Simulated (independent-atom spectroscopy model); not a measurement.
**Data sheet for SnSb from an independent-atom model**

Density 6.933 g/cm³ (from a cell in the Crystallography Open Database); formula mass 240 g/mol; mass fractions Sn 49.4 %, Sb 50.6 %.

**Electron-excited X-ray lines.** Simulated for a thin foil from relativistic binary-encounter-Bethe cross sections with tabulated yields, Coster-Kronig feeding and branching; no absorption or detector response. Only a fixed set of main lines is modelled (Kα, Kβ; from Sc Lℓ, Lη, Lα, Lβ1-4,6,15, Lγ1-3; from Gd Mα and Mβ, which are rough), and Siegbahn partners within 80 eV are merged at their weighted mean. Lines under 0.5 % are left out.

Conditions: 300 keV beam, spectrum up to 40 keV.

Peaks as energy (keV) (assignment, relative intensity): 3.045 (Sn Lℓ, 3.4), 3.188 (Sb Lℓ, 3.8), 3.272 (Sn Lη, 1.1), 3.437 (Sb Lη, 1.3), 3.443 (Sn Lα1,2, 91.8), 3.604 (Sb Lα1,2, 100.0), 3.663 (Sn Lβ1, 38.9), 3.734 (Sn Lβ3,4, 16.3), 3.792 (Sn Lβ6, 0.70), 3.844 (Sb Lβ1, 43.8), 3.905 (Sn Lβ2,15, 10.9), 3.915 (Sb Lβ3,4, 16.8), 3.980 (Sb Lβ6, 0.78), 4.101 (Sb Lβ2,15, 12.6), 4.132 (Sn Lγ1, 4.7), 4.349 (Sb Lγ1, 5.6), 4.376 (Sn Lγ2,3, 3.2), 4.600 (Sb Lγ2,3, 3.4), 25.044 (Sn Kα2, 10.6), 25.271 (Sn Kα1, 19.9), 26.111 (Sb Kα2, 10.0), 26.359 (Sb Kα1, 18.7), 28.471 (Sn Kβ1,3, 5.6), 29.111 (Sn Kβ2, 1.0), 29.710 (Sb Kβ1,3, 5.3), 30.393 (Sb Kβ2, 1.0).

**X-ray optical constants.** With n = 1 − δ + iβ, δ and β are computed by summing Henke factors over the formula unit; they are rough near edges. The attenuation length counts photoabsorption alone, and no critical angle is given where β exceeds 0.3 δ.

```tsv
hν (eV)	δ	β	attenuation length (μm)	critical angle (°)
91.84	5.617e-02	6.936e-02	0.0155	–
277	5.336e-03	1.721e-03	0.207	–
662	1.307e-03	1.504e-03	0.0991	–
2040	2.625e-04	5.492e-05	0.881	1.31
2670	1.517e-04	2.177e-05	1.70	0.998
4760	4.705e-05	1.357e-05	1.53	0.556
6403.8	2.904e-05	4.757e-06	3.24	0.437
22162.9	2.408e-06	4.641e-08	95.9	0.126
```

The total electron density is 1.75 per Å³.

**Photoelectron survey.** Peak areas are calculated for a homogeneous solid (computed cross sections, dipole angular factors, TPP-2M paths, tabulated binding energies of the elements, no chemical shifts). The TPP-2M gap parameter is set to 0, which shortens the paths if the solid is an insulator. Listed are full shells bound by more than 14 eV, with kinetic energy above 150 eV and area above 1 % of the strongest (a doublet is listed only if both partners pass the cuts on binding and kinetic energy, and then whole if its stronger partner passes 1 %); Auger lines and the 2s levels of N, O and F are left out, and shallow levels are bands in real solids.

Conditions: photon energy 1486.7 eV, 54.7° between source and analyser.

| binding energy (eV) | assignment | relative intensity |
| --- | --- | --- |
| 23.9 | Sn 4d5/2 | 13.6 |
| 24.9 | Sn 4d3/2 | 9.4 |
| 32.1 | Sb 4d5/2 | 15.8 |
| 33.3 | Sb 4d3/2 | 11.0 |
| 83.6 | Sn 4p | 22.0 |
| 95.6 | Sb 4p | 23.7 |
| 137.1 | Sn 4s | 6.4 |
| 153.2 | Sb 4s | 6.8 |
| 484.9 | Sn 3d5/2 | 93.4 |
| 493.2 | Sn 3d3/2 | 64.2 |
| 528.2 | Sb 3d5/2 | 100.0 |
| 537.5 | Sb 3d3/2 | 68.6 |
| 714.6 | Sn 3p3/2 | 50.1 |
| 756.5 | Sn 3p1/2 | 23.5 |
| 766.4 | Sb 3p3/2 | 49.8 |
| 812.7 | Sb 3p1/2 | 23.0 |
| 884.7 | Sn 3s | 14.8 |
| 940.0 | Sb 3s | 14.2 |

**Photon attenuation.** Calculated by the mixture rule from the Elam, Ravel and Sieber tables (narrow beam).

```
hν (keV)  μ/ρ (cm²/g)  half-value layer (mm)  photo (%)  coherent (%)  incoherent (%)
      10        142.2                0.00703       98.1           1.9             0.0
      15        47.96                 0.0208       96.2           3.7             0.2
   17.48        31.71                 0.0315       95.1           4.6             0.3
    37.1        24.31                 0.0411       97.5           2.1             0.4
      54        8.919                  0.112       95.5           3.2             1.3
      80        3.104                  0.322       91.6           4.8             3.6
     100        1.718                  0.582       87.7           5.8             6.5
     356       0.1327                   7.53       30.9           7.2            61.8
     463       0.1008                   9.92       20.4           5.7            73.8
   661.7      0.07573                   13.2       11.3           3.8            84.9
```
